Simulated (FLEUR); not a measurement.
Here is a FLEUR MaX-R8.1 (later development tree) calculation.

Contents of inp.xml:

```xml
<?xml version="1.0" encoding="UTF-8" standalone="no"?>
<fleurInput fleurInputVersion="0.39">
   <comment>
      Ge2Mo                                                                                               
   </comment>
   <calculationSetup>
      <cutoffs Kmax="4.28" Gmax="13.3" GmaxXC="13.3" numbands="0"/>
      <scfLoop itmax="100" minDistance="0.0002" maxIterBroyd="50" imix="Anderson" alpha="0.05" precondParam="0.0" spinf="2.0" sdNocoIR="T"/>
      <coreElectrons ctail="T" frcor="F" kcrel="0" coretail_lmax="0"/>
      <xcFunctional name="PBEs" relativisticCorrections="F"/>
      <magnetism jspins="1"/>
      <soc l_soc="F" theta="0.0" phi="0.0" spav="F"/>
      <expertModes spex="0" secvar="F"/>
      <geometryOptimization l_f="F" forcealpha="1.0" forcemix="BFGS" epsdisp="0.00001" epsforce="0.00001"/>
      <ldaU l_linMix="F" mixParam="0.05" spinf="1.0"/>
   </calculationSetup>
   <cell>
      <bzIntegration valenceElectrons="58.0" mode="hist" fermiSmearingEnergy="0.00183747">
         <kPointListSelection listName="default-1"/>
         <!-- k-points included here -->
         <xi:include xmlns:xi="http://www.w3.org/2001/XInclude" href="kpts.xml"> </xi:include>
      </bzIntegration>
      <!-- symmetry operations included here -->
      <xi:include xmlns:xi="http://www.w3.org/2001/XInclude" href="sym.xml"> </xi:include>
      <bulkLattice scale="1.0">
         <bravaisMatrix>
            <row-1>   -3.1371276581327736     3.1371276581327736     7.7350074413814403</row-1>
            <row-2>    3.1371276581327736    -3.1371276581327736     7.7350074413814403</row-2>
            <row-3>    3.1371276581327736     3.1371276581327736    -7.7350074413814403</row-3>
         </bravaisMatrix>
      </bulkLattice>
   </cell>
   <atomSpecies>
      <species name="Molybdenum (Mo)" element="Mo" atomicNumber="42">
         <mtSphere radius="2.38" gridPoints="793" logIncrement="0.016"/>
         <atomicCutoffs lmax="10" lnonsphr="10"/>
         <electronConfig flipSpins="F">
            <coreConfig>(1s1/2) (2s1/2) (2p1/2) (2p3/2) (3s1/2) (3p1/2) (3p3/2) (3d3/2) (3d5/2)</coreConfig>
            <valenceConfig>(4s1/2) (4p1/2) (4p3/2) (5s1/2) (4d3/2) (4d5/2)</valenceConfig>
            <stateOccupation state="(5s1/2)" spinUp="0.500000" spinDown="0.500000"/>
            <stateOccupation state="(4d3/2)" spinUp="1.000000" spinDown="1.000000"/>
            <stateOccupation state="(4d5/2)" spinUp="1.500000" spinDown="1.500000"/>
         </electronConfig>
         <energyParameters s="5" p="5" d="4" f="4"/>
         <ldaU l="2" U="2" J="0.0" l_amf="F"/>
         <lo type="SCLO" l="0" n="4" eDeriv="0"/>
         <lo type="SCLO" l="1" n="4" eDeriv="0"/>
         <lo type="SCLO" l="1" n="4" eDeriv="1"/>
         <lo type="SCLO" l="3" n="4" eDeriv="2"/>
      </species>
      <species name="Germanium (Ge)" element="Ge" atomicNumber="32">
         <mtSphere radius="2.29" gridPoints="767" logIncrement="0.016"/>
         <atomicCutoffs lmax="9" lnonsphr="9"/>
         <electronConfig flipSpins="F">
            <coreConfig>(1s1/2) (2s1/2) (2p1/2) (2p3/2)</coreConfig>
            <valenceConfig>(3s1/2) (3p1/2) (3p3/2) (4s1/2) (3d3/2) (3d5/2) (4p1/2) (4p3/2)</valenceConfig>
            <stateOccupation state="(4p1/2)" spinUp="0.333333" spinDown="0.333333"/>
            <stateOccupation state="(4p3/2)" spinUp="0.666667" spinDown="0.666667"/>
         </electronConfig>
         <energyParameters s="4" p="4" d="3" f="4"/>
         <lo type="SCLO" l="0" n="3" eDeriv="0"/>
         <lo type="SCLO" l="1" n="3" eDeriv="0"/>
         <lo type="SCLO" l="1" n="3" eDeriv="1"/>
         <lo type="HELO" l="2" n="4" eDeriv="0"/>
         <lo type="HELO" l="2" n="4" eDeriv="1"/>
         <lo type="SCLO" l="3" n="4" eDeriv="2"/>
      </species>
   </atomSpecies>
   <atomGroups>
      <atomGroup species="Molybdenum (Mo)">
         <relPos label="                   1">.0000000000 .0000000000 .0000000000</relPos>
         <force calculate="T" relaxXYZ="TTT"/>
      </atomGroup>
      <atomGroup species="Germanium (Ge)">
         <relPos label="                   2">.3383257100 .3383257100 .0000000000</relPos>
         <relPos label="                   3">-.3383257100 -.3383257100 .0000000000</relPos>
         <force calculate="T" relaxXYZ="TTT"/>
      </atomGroup>
   </atomGroups>
   <output dos="F" band="F" slice="F">
      <checks vchk="F" cdinf="F"/>
      <bandDOS minEnergy="-.5*Htr" maxEnergy="0.5*Htr" sigma="0.015" storeEVData="T"/>
      <vacuumDOS vacdos="F" integ="F" star="F" nstars="0" locx1="0.0" locy1="0.0" locx2="0.0" locy2="0.0" nstm="0" tworkf="0.0"/>
      <unfoldingBand unfoldBand="F" supercellX="1" supercellY="1" supercellZ="1"/>
      <plotting iplot="0" polar="F">
         <plot TwoD="T" vec1="  1.0  0.0  0.0" vec2="  0.0  1.0  0.0" vec3="  0.0  0.0  1.0" zero="  0.0  0.0  0.0" file="plot"/>
      </plotting>
      <chargeDensitySlicing numkpt="0" minEigenval="0.0" maxEigenval="0.0" nnne="0" pallst="F"/>
      <specialOutput eonly="F"/>
      <moessbauerParams electricFieldGradient="T" isomerShift="T" coreHyperfine="T" valenceHyperfine="T"/>
      <magneticCircularDichroism mcd="F" energyLo="-10.0" energyUp="0.0"/>
   </output>
  <!-- We include the file relax.xml here to enable relaxations (see documentation) -->
  <xi:include xmlns:xi="http://www.w3.org/2001/XInclude" href="relax.xml"> <xi:fallback/> </xi:include>
</fleurInput>
```

File crystal.txt:

```
Ge2Mo
&input cartesian=F /
-1.6600964644  1.6600964644  4.0931896642
1.6600964644  -1.6600964644  4.0931896642
1.6600964644  1.6600964644  -4.0931896642
1.8897261246
1.0 1.0 1.0

3
42 0.0000000000  0.0000000000  0.0000000000
32 0.3383257100  0.3383257100  0.0000000000
32 0.6616742900  0.6616742900  0.0000000000

&kpt div1=9 div2=9 div3=9 gamma=T /
```

Potentials or basis: all-electron, FLAPW.

The run is started by

```console
$ inpgen -f crystal.txt -profile fastHighL
$ # inp.xml edited to the form shown
$ fleur_MPI
```

Question: Estimate the band gap on the k mesh.

Answer: None (metal or under the smearing width).

Core levels (eV from the Fermi level):
```
atom                                                                                                                             levels
1 Mo  1s1/2 -19797.7, 2s1/2 -2793.2, 2p1/2 -2569.8, 2p3/2 -2463.4, 3s1/2 -472.7, 3p1/2 -387.7, 3p3/2 -370.1, 3d3/2 -219.8, 3d5/2 -216.5
2 Ge                                                                        1s1/2 -10944.3, 2s1/2 -1365.4, 2p1/2 -1214.3, 2p3/2 -1182.5
3 Ge                                                                        1s1/2 -10944.3, 2s1/2 -1365.4, 2p1/2 -1214.3, 2p3/2 -1182.5
```

Caveat: U without spin polarisation on a metal has little footing; the U is typed as a test and isn't derived for this compound.

Timing: the PBEsol+U single point behind this (3 atoms in its input) took 3.9 min of wall time on one thread of Intel Xeon Platinum 8259CL (Skylake/Cascade Lake). Command: `inpgen -f crystal.txt -profile fastHighL; fleur_MPI`. The host was shared with other jobs, which can slow a run.
